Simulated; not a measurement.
MgB₂H₆O₇: O-17 NMR of the central transition

Cell: a Materials Project structure (computed, not necessarily an observed phase), atoms as given.

```cif
data_MgB2H6O7
_symmetry_space_group_name_H-M 'P4_2/n:1'
_symmetry_Int_Tables_number 86
_cell_length_a 7.6919
_cell_length_b 7.6919
_cell_length_c 8.2237
_cell_angle_alpha 90.000
_cell_angle_beta 90.000
_cell_angle_gamma 90.000
loop_
_atom_site_label
_atom_site_type_symbol
_atom_site_symmetry_multiplicity
_atom_site_Wyckoff_symbol
_atom_site_fract_x
_atom_site_fract_y
_atom_site_fract_z
Mg Mg 4 c 0.7500 0.2500 0.7500
B B 8 g 0.6138 0.1224 0.1060
H13 H 8 g 0.5388 0.1368 0.3474
H14 H 8 g 0.6039 0.6399 0.6857
H16 H 8 g 0.6352 0.6972 0.9563
O37 O 4 e 0.5000 0.0000 0.0166
O39 O 8 g 0.5246 0.7383 0.6664
O40 O 8 g 0.5205 0.2081 0.2476
O41 O 8 g 0.6588 0.2645 0.9905
```

One atom of each set is listed.

The numbers come from a DFT calculation (r2SCAN, plane waves and PAW, scalar-relativistic, 500 eV cutoff, Γ-centred 3×3×3 k-points, Fermi–Dirac smearing 0.02 eV).

O-17 has I = 5/2 and Q = -25.58 mb (Pyykkö 2018); at 21.1 T its Larmor frequency is ν₀ = 121.8 MHz. Only the quadrupole interaction is simulated: positions count from each site's isotropic chemical shift, and J coupling is left out, as are shift anisotropy and dipolar coupling, which fast spinning averages.

**Question.** What does the O-17 spectrum (fast magic-angle spinning) show for each site?

**Answer.** 

```json
{"site": "O37", "first shell": "2 B at 1.48 Å, angle 120°; also 2 H at 1.77 Å, 2 Mg at 3.33 Å", "C_Q (MHz)": "-5.55", "η": "0.96", "P_Q (MHz)": "6.34", "δ_QIS (ppm)": "-16.3", "breadth (kHz)": "4.37"}
{"site": "O39", "first shell": "1 H at 0.98 Å, 1 B at 1.45 Å, 1 Mg at 2.22 Å", "C_Q (MHz)": "7.22", "η": "0.90", "P_Q (MHz)": "8.14", "δ_QIS (ppm)": "-26.8", "breadth (kHz)": "7.27"}
{"site": "O40", "first shell": "1 H at 1.00 Å, 1 B at 1.52 Å, 1 Mg at 2.11 Å; also 1 H at 1.80 Å", "C_Q (MHz)": "-6.36", "η": "0.87", "P_Q (MHz)": "7.12", "δ_QIS (ppm)": "-20.5", "breadth (kHz)": "5.60"}
{"site": "O41", "first shell": "1 H at 0.93 Å, 1 B at 1.49 Å, 1 Mg at 2.10 Å", "C_Q (MHz)": "-7.47", "η": "0.96", "P_Q (MHz)": "8.53", "δ_QIS (ppm)": "-29.4", "breadth (kHz)": "7.92"}
```

δ_QIS = −(ν_Q²/30ν₀²)[I(I+1) − 3/4](1 + η²/3) × 10⁶ ppm with ν_Q = 3|C_Q|/[2I(2I−1)]; it falls as 1/B₀² in ppm, and the breadth as 1/B₀ in kHz.

The largest force is 2.0 eV/Å, so the atoms aren't at the calculated equilibrium and relaxing them would move these values.

The run behind this (64 atoms in its input) needed 1.9 min of wall time on one thread of Intel Xeon Platinum 8259CL (Skylake/Cascade Lake). Command: `dft run input.yaml --threads 1 --pin off --max-ram 2560MiB --backend cpu --events-out ev --progress --plain --runs-dir out`. The host was shared, so the time is rough. The program was a development build.
